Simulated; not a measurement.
# TiPd (Pm-3m): convergence with k mesh

Aim: find how far k mesh must go before the results for TiPd settle, at r2SCAN. This setting moves, with any that are tied to it; all else stays.

All numbers are computed with an electronic-structure code; they aren't measurements. Logs are shortened: lines on timing, memory, paths and dates and some standing lists are left out, and cuts for length are marked.

## Step 1: Starting point

It takes space group Pm-3m (No. 221, cubic). The conventional cell has a = 3.180 Å, b = 3.180 Å, c = 3.180 Å, α = 90.00°, β = 90.00°, γ = 90.00°. Around Pd (site symmetry m-3m) lie 8 Ti at 2.75 Å. Ti (site symmetry m-3m) has 8 Pd at 2.75 Å as nearest neighbours.

## Step 2: With k mesh 3 × 3 × 3

input.yaml reads:

```yaml
crystal:
  lattice:
    - [3.18, 0.0, 0.0]
    - [0.0, 3.18, 0.0]
    - [0.0, 0.0, 3.18]
  atoms:
    - { symbol: Pd, position: [0.0, 0.0, 0.0] }
    - { symbol: Ti, position: [0.5, 0.5, 0.5] }
hamiltonian:
  xc: r2scan
  pseudopotentials: { kind: paw, level: accurate }
kpoints:
  mp_grid: { grid: [3, 3, 3] }
scf:
  occupations: { method: fermi_dirac, width: 0.05 }
output:
  forces: true
  stress: true
  eigenvalues: true
```

Potentials or basis: built-in PAW earlier set.

Run with:

```bash
> dft run input.yaml --threads 2 --pin off --max-ram 5632MiB --backend cpu --events-out ev --progress --plain --runs-dir out
```

Wall time 3.1 s (2 threads of Intel Xeon at 2.50GHz (Skylake/Cascade Lake), shared host); peak memory 0.44 GiB.

What came out:

- Free energy: -9492.2329 eV
- Pressure: -5.2 GPa
- Band gap on the k mesh: none (metal or under the smearing width)

## Step 3: With k mesh 4 × 4 × 4

input.yaml, as its differences from that of step 2:

```diff
@@ -12,3 +12,3 @@
 kpoints:
-  mp_grid: { grid: [3, 3, 3] }
+  mp_grid: { grid: [4, 4, 4] }
 scf:
```

Potentials or basis: built-in PAW earlier set.

Run with:

```bash
> dft run input.yaml --threads 2 --pin off --max-ram 5632MiB --backend cpu --events-out ev --progress --plain --runs-dir out
```

Wall time 3.5 s (2 threads of Intel Xeon at 2.50GHz (Skylake/Cascade Lake), shared host); peak memory 0.46 GiB.

Results:

- Free energy: -9492.3599 eV
- Pressure: -3.9 GPa
- Band gap on the k mesh: none (metal or under the smearing width)

## Step 4: With k mesh 5 × 5 × 5

input.yaml, as its differences from that of step 3:

```diff
@@ -12,3 +12,3 @@
 kpoints:
-  mp_grid: { grid: [4, 4, 4] }
+  mp_grid: { grid: [5, 5, 5] }
 scf:
```

Run with:

```bash
> dft run input.yaml --threads 2 --pin off --max-ram 5632MiB --backend cpu --events-out ev --progress --plain --runs-dir out
```

It took 3.5 s on 2 threads of Intel Xeon at 2.50GHz (Skylake/Cascade Lake), shared host; peak memory 0.46 GiB.

What came out:

- Free energy: -9492.2032 eV
- Pressure: -2.5 GPa
- Band gap on the k mesh: none (metal or under the smearing width)

## Step 5: With k mesh 6 × 6 × 6

input.yaml, as its differences from that of step 4:

```diff
@@ -12,3 +12,3 @@
 kpoints:
-  mp_grid: { grid: [5, 5, 5] }
+  mp_grid: { grid: [6, 6, 6] }
 scf:
```

Run with:

```bash
> dft run input.yaml --threads 2 --pin off --max-ram 5632MiB --backend cpu --events-out ev --progress --plain --runs-dir out
```

Run time: 5 s. Hardware: 2 threads of Intel Xeon at 2.50GHz (Skylake/Cascade Lake), shared host; peak memory 0.48 GiB.

Results:

```yaml
Free_energy: -9492.2614 eV
Pressure: -4.0 GPa
Band_gap_on_the_k_mesh: none (metal or under the smearing width)
```

## Step 6: With k mesh 8 × 8 × 8

input.yaml, as its differences from that of step 5:

```diff
@@ -12,3 +12,3 @@
 kpoints:
-  mp_grid: { grid: [6, 6, 6] }
+  mp_grid: { grid: [8, 8, 8] }
 scf:
```

Potentials or basis: built-in PAW earlier set.

Run with:

```bash
> dft run input.yaml --threads 2 --pin off --max-ram 5632MiB --backend cpu --events-out ev --progress --plain --runs-dir out
```

Run time: 7.4 s. Hardware: 2 threads of Intel Xeon at 2.50GHz (Skylake/Cascade Lake), shared host; peak memory 0.52 GiB.

It converged, with:

- Free energy: -9492.2602 eV
- Pressure: -3.5 GPa
- Band gap on the k mesh: none (metal or under the smearing width)

## Step 7: With k mesh 9 × 9 × 9

input.yaml, as its differences from that of step 6:

```diff
@@ -12,3 +12,3 @@
 kpoints:
-  mp_grid: { grid: [8, 8, 8] }
+  mp_grid: { grid: [9, 9, 9] }
 scf:
```

Run with:

```bash
> dft run input.yaml --threads 2 --pin off --max-ram 5632MiB --backend cpu --events-out ev --progress --plain --runs-dir out
```

Wall time 7.6 s (2 threads of Intel Xeon at 2.50GHz (Skylake/Cascade Lake), shared host); peak memory 0.52 GiB.

The run converged. Its results:

```yaml
Free_energy: -9492.2642 eV
Pressure: -3.7 GPa
Band_gap_on_the_k_mesh: none (metal or under the smearing width)
```

## Step 8: With k mesh 11 × 11 × 11

input.yaml, as its differences from that of step 7:

```diff
@@ -12,3 +12,3 @@
 kpoints:
-  mp_grid: { grid: [9, 9, 9] }
+  mp_grid: { grid: [11, 11, 11] }
 scf:
```

Run with:

```bash
> dft run input.yaml --threads 2 --pin off --max-ram 5632MiB --backend cpu --events-out ev --progress --plain --runs-dir out
```

It took 10 s on 2 threads of Intel Xeon at 2.50GHz (Skylake/Cascade Lake), shared host; peak memory 0.54 GiB.

The run converged. Its results:

| Quantity | Value |
| --- | --- |
| Free energy | -9492.2604 eV |
| Pressure | -3.6 GPa |
| Band gap on the k mesh | none (metal or under the smearing width) |

## Step 9: With k mesh 14 × 14 × 14

input.yaml, as its differences from that of step 8:

```diff
@@ -12,3 +12,3 @@
 kpoints:
-  mp_grid: { grid: [11, 11, 11] }
+  mp_grid: { grid: [14, 14, 14] }
 scf:
```

Potentials or basis: built-in PAW earlier set.

Run with:

```bash
> dft run input.yaml --threads 2 --pin off --max-ram 5632MiB --backend cpu --events-out ev --progress --plain --runs-dir out
```

Standard output:

```text
Warning: RAYON_NUM_THREADS=2 ignored (pool sized by the plan → 2); use --threads N
Engine: dft, x86_64-unknown-linux-gnu
Pseudopotentials: kind: paw, level: accurate
Pseudopotential: Pd, paw, valence charge 18, recommended cutoff 720 eV (high), Pd.paw
Pseudopotential: Ti, paw, valence charge 12, recommended cutoff 910 eV (high), Ti.paw
Functional definition: r2SCAN
  parameter k0 = 0.174
  parameter k1 = 0.065
  parameter a1 = 4.9479
  exchange = r2scan_x(k0 = k0, k1 = k1, a1 = a1)
  correlation = r2scan_c
Crystal: 2 atoms, lattice volume = 32.157 Å³
Basis set: ecut = 910 eV, 2007 PW (Γ), exchange–correlation on 128×128×128 points (64 copies of the dense FFT grid, shifted against one another)
Bands: 19, of which v1, the nominal top of the filled ones, is band 15 counted from 1 (14 counted from 0)
Symmetry: 48 space group operations
Space group: Pm-3m (ITA 221), of the structure as read, at distance tolerance 3.2e-5 Å
k-points: 120 of 2744
Non-local potential: Pd, projectors of the file, l = 0: 3, l = 1: 3, l = 2: 2, l = 3: 2
Non-local potential: Ti, projectors of the file, l = 0: 2, l = 1: 2, l = 2: 2, l = 3: 1
PAW form: soft (Blöchl's): semilocal exchange-correlation on the pseudo side does not see the compensation charge
PAW frozen core: Pd, regenerated for the run's functional (the file was generated under x = pbe(κ = 0.804, μ = 0.2195149727645171), c = pbe(β = 0.06672455060314922))
PAW frozen core: Ti, regenerated for the run's functional (the file was generated under x = pbe(κ = 0.804, μ = 0.2195149727645171), c = pbe(β = 0.06672455060314922))
PAW one-centre angular grid: Pd, 590 points (default); XC on 189 of its mesh's 427 points in the sphere
PAW one-centre angular grid: Ti, 590 points (default); XC on 160 Gauss nodes
Initial density: superposition of atomic densities (chi_scale 0.1, normalization cell, long waves kept (reshape's long-wave potential 0.00 eV rms))
Initial wavefunctions: pseudopotential atomic-orbital guess
Functional: x = r2scan, c = r2scan; τ floored in thin density (d = 2e-4 eV/Å³)
SCF iter   1: F=—  HF=-9496.217505 eV  |F-HF|=—  |Δ(HF+E_count)|=         —  Δρ=2.86e-1  dr2=3.77e1  dr2_τ=6.68e0  ethr=3.10e-3  ⟨swp⟩=4.2  Hψ=8962  notcnv=0
preconditioner: auto → none  [metal: Δε(μ)=0.000 eV  Ē_g=4.137 eV  σ=0.050 eV  W_gap=0.00  n_scr=6 (ndim 8)  ℏωp=24.5 eV  f_vac=0.000  D(μ)=5.97/eV (n_scr^D=92)  sad-step TF]
SCF iter   2: F=—  HF=-9493.483919 eV  |F-HF|=—  |Δ(HF+E_count)|=    2.73e0  Δρ=1.58e-1  dr2=9.99e0  dr2_τ=1.03e1  ethr=3.10e-3  ⟨swp⟩=3.0  Hψ=5815  notcnv=0  defer=1
SCF iter   3: F=—  HF=-9492.182301 eV  |F-HF|=—  |Δ(HF+E_count)|=    1.30e0  Δρ=3.55e-2  dr2=2.18e-1  dr2_τ=1.72e-1  ethr=3.10e-3  ⟨swp⟩=3.0  Hψ=5658  notcnv=0
SCF iter   4: F=—  HF=-9492.252655 eV  |F-HF|=—  |Δ(HF+E_count)|=   7.04e-2  Δρ=1.58e-2  dr2=4.71e-2  dr2_τ=9.53e-3  ethr=7.27e-4  ⟨swp⟩=2.0  Hψ=3583  notcnv=0
SCF iter   5: F=—  HF=-9492.266222 eV  |F-HF|=—  |Δ(HF+E_count)|=   1.36e-2  Δρ=5.24e-3  dr2=1.23e-2  dr2_τ=2.31e-3  ethr=1.57e-4  ⟨swp⟩=2.2  Hψ=3924  notcnv=0
SCF iter   6: F=—  HF=-9492.264753 eV  |F-HF|=—  |Δ(HF+E_count)|=   1.47e-3  Δρ=1.13e-3  dr2=4.49e-4  dr2_τ=2.36e-4  ethr=4.09e-5  ⟨swp⟩=2.0  Hψ=2946  notcnv=0
SCF iter   7: F=—  HF=-9492.264745 eV  |F-HF|=—  |Δ(HF+E_count)|=   7.42e-6  Δρ=3.99e-4  dr2=5.84e-5  dr2_τ=2.89e-5  ethr=1.50e-6  ⟨swp⟩=2.0  Hψ=3106  notcnv=0
SCF iter   8: F=—  HF=-9492.264744 eV  |F-HF|=—  |Δ(HF+E_count)|=   1.77e-6  Δρ=1.68e-4  dr2=1.05e-5  dr2_τ=3.21e-7  ethr=1.95e-7  ⟨swp⟩=1.0  Hψ=2281  notcnv=0
SCF iter   9: F=—  HF=-9492.264744 eV  |F-HF|=—  |Δ(HF+E_count)|=   5.58e-8  Δρ=7.43e-5  dr2=2.80e-6  dr2_τ=2.11e-7  ethr=3.50e-8  ⟨swp⟩=1.0  Hψ=2280  notcnv=0
SCF iter  10: F=—  HF=-9492.264743 eV  |F-HF|=—  |Δ(HF+E_count)|=   2.62e-7  Δρ=2.06e-5  dr2=2.23e-7  dr2_τ=1.69e-8  ethr=9.33e-9  ⟨swp⟩=1.3  Hψ=2313  notcnv=0
SCF iter  11: F=-9492.264743 eV  HF=-9492.264743 eV  |F-HF|=2.89e-10  |Δ(HF+E_count)|=   2.66e-8  Δρ=1.17e-6  dr2=4.11e-10  dr2_τ=1.54e-10  ethr=3.33e-10  ⟨swp⟩=4.0  Hψ=7252  notcnv=0
SCF 1 converged in 11 iterations: F = -9492.264743 eV  dr2 = 4.11e-10
SCF converged after 11 iterations
Free energy (F): -9492.264743 eV
Harris-Foulkes:  -9492.264743 eV  (|F-HF|=2.89e-10)
Internal energy: -9492.237180 eV  (E = F + TS)
E sigma→0 (E₀):  -9492.250962 eV
Entropy (-TS):   -0.027563 eV (-13.782 meV/atom)
Fermi energy:    16.565596 eV
--- Per-component energies (eV) ---
  E_band       = -373.025528
  E_kinetic    = 1255.667101
  E_local      = -4444.239137  (includes V_loc(G=0)·N_el)
  E_nonlocal   = 1458.872192
  E_hartree    = 1237.099814
  E_xc         = -405.614609
  E_vxc        = -581.525261  (∫ρ·V_xc dr)
  E_paw        = -4802.564045  (= ΣΔE_a)
  E_vpaw       = -578.588226  (= ΣTr[D̂ρ^β])
  E_aug_tail   = -0.000001  (compensation charges beyond the density's cutoff)
  E_vtau       = 42.589229  (kinetic-family band-sum trace: ∫τ·v_τ [+ j·A + Jᵃ·Aᵃ] dr)
  E_ewald      = -3790.755485
  E_core_change = -0.703009  (= ΣΔE_core)
  E_smearing   = -0.027563  (= −TS)
  E_closure    = -0.000000  (closes the sum)
  Σ components = -9492.264743   (vs F -9492.264743, Δ=0.00e0)
--- Forces (eV/Å), atoms counted from 1 ---
  atom   1  Pd    -0.00000000     0.00000000     0.00000000
  atom   2  Ti     0.00000000    -0.00000000     0.00000000
  max |Σ_I F_I| component: 1.88e-29 eV/Å
--- Stress (GPa, compression-positive) ---
       -3.643346      -0.000000       0.000000
       -0.000000      -3.643346      -0.000000
        0.000000       0.000000      -3.643346
  P = ⅓ Tr σ = -3.6433 GPa (-36.433 kbar)
--- Band table (eV; the first three rows and the last of 120) ---
  k-point 0: bands = ["-71.0287", "-43.4953", "-35.8817", "-35.8817", "-35.8817", "-18.5789", "-18.5789", "-18.5789", "8.8396", "11.1775", "11.1775", "13.3701", "13.3701", "13.3701", "17.0623", "17.0623", "18.7202", "18.7202", "18.7202"]
  k-point 1: bands = ["-71.0285", "-43.4947", "-35.8839", "-35.8815", "-35.8815", "-18.5871", "-18.5785", "-18.5785", "8.9361", "11.2130", "11.2324", "13.3522", "13.3522", "13.3873", "17.0061", "17.0817", "18.5935", "18.5935", "18.6925"]
  k-point 2: bands = ["-71.0282", "-43.4931", "-35.8899", "-35.8808", "-35.8808", "-18.6100", "-18.5774", "-18.5774", "9.2187", "11.3159", "11.3903", "13.3026", "13.3026", "13.4365", "16.8450", "17.1268", "18.2740", "18.2740", "18.6140"]
  k-point 119: bands = ["-71.0207", "-43.4546", "-35.9204", "-35.9204", "-35.9204", "-18.7073", "-18.7073", "-18.7073", "11.9205", "11.9205", "11.9205", "14.5270", "14.5270", "14.7841", "14.7841", "14.7841", "19.0008", "19.0008", "23.7195"]
```

Run time: 20 s. Hardware: 2 threads of Intel Xeon at 2.50GHz (Skylake/Cascade Lake), shared host; peak memory 0.61 GiB.

What came out:

```
Free energy            : -9492.2647 eV
Pressure               : -3.6 GPa
Band gap on the k mesh : none (metal or under the smearing width)
```

## Step 10: Summary

```csv
k mesh,"energy less the tightest run, at zero smearing (meV/atom)",pressure (GPa),SCF cycles,CPU time (s),peak memory (GiB)
3 × 3 × 3,18.49,-5.22,13,5.3,0.44
4 × 4 × 4,-46.16,-3.93,10,6.2,0.46
5 × 5 × 5,30.42,-2.49,10,6.2,0.46
6 × 6 × 6,3.41,-4.01,11,8.9,0.48
8 × 8 × 8,1.87,-3.52,11,14,0.52
9 × 9 × 9,0.80,-3.72,11,14,0.52
11 × 11 × 11,3.01,-3.64,11,20,0.54
14 × 14 × 14,0.00,-3.64,11,38,0.61
```

Against the tightest run, the pressure stays within 0.1 GPa from 9 × 9 × 9 on. Not settled before the last step: the energy (to 1 meV/atom). Meshes of other sizes hit other points, so gaps and Fermi surfaces needn't settle smoothly. The tightest run that finished is the yardstick and may itself not be fully converged.

Caveats: the PAW data sets come from PBE, with cores solved anew for the run's functional, which leaves a small shift of forces and pressure.
